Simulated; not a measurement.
Input and command of a plane-wave DFT calculation:

```yaml
crystal:
  lattice:
    - [1.7992924415, 1.0388219755, 6.6343427726]
    - [-1.7992924415, 1.0388219755, 6.6343427726]
    - [0.0, -2.077643951, 6.6343427726]
  atoms:
    - { symbol: In, position: [0.500247, 0.500247, 0.500247] }
    - { symbol: Ga, position: [0.000219, 0.000219, 0.000219] }
    - { symbol: P, position: [0.119575, 0.119575, 0.119575] }
    - { symbol: P, position: [0.629958, 0.629958, 0.629958] }
basis:
  ecutwfc: 420
kpoints:
  mp_grid: { grid: [12, 12, 12] }
hamiltonian:
  xc: pbesol
scf:
  occupations: { method: gaussian, width: 0.05 }
output:
  forces: true
  stress: true
  eigenvalues: true
```

```bash
dft run input.yaml --threads 1 --pin off --max-ram 2560MiB --backend cpu --events-out ev --progress --plain --runs-dir out
```

Processor: Intel(R) Xeon(R) Processor @ 2.50GHz (Skylake/Cascade Lake), 1 thread, on a host shared with other jobs.

Estimate time, memory and problem size.

About 62 s on 1 thread of Intel(R) Xeon(R) Processor @ 2.50GHz (Skylake/Cascade Lake), on a shared host, peak memory 0.55 GiB. It solves 22 bands at 189 k points (the mesh reduced by the symmetry that the task leaves, which can be less than the crystal's) with about 1439 plane waves, in 7 SCF iterations.
